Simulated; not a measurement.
## Co: the effect of functional

Crystal: Co.

```xyz
4
Lattice="2.4372 0.0000 0.0000 -1.2186 2.1107 0.0000 0.0000 0.0000 7.9789" Properties=species:S:1:pos:R:3 pbc="T T T"
Co    1.2186    0.7036    5.9842
Co    0.0000    0.0000    3.9895
Co    0.0000    1.4071    1.9947
Co    0.0000    0.0000    0.0000
```

The cell isn't the ideal one: volume scaled by 0.96.

Alike in all runs:

```yaml
Program: an electronic-structure code
Task: single point
Potentials_or_basis: all-electron LAPW, scalar-relativistic
Cutoff: 300 eV (chosen from the basis error)
Basis_error_allowed: 0.002 eV/atom
k_mesh: 12 × 12 × 4
Occupations: fermi-dirac, width 0.05 eV
Spin: collinear spin, ferromagnetic start
Starting_moments: "[2.0, 2.0, 2.0, 2.0] μB"
```

```csv
functional,pressure (GPa),moment (μB)
LDA,-6.2,6.14
PBEsol,3.4,6.37
r2SCAN,?,?
```

Problem. What does the run with functional r2SCAN give?

Solution. Pressure 10.3 GPa; moment 7.04 μB.

Timing: 3 timed runs behind this (inputs of 4 atoms) needed 22 to 41 s of wall time each, on 4 threads of Intel Xeon Platinum 8375C (Ice Lake). The hosts were shared, and the program was a development build.
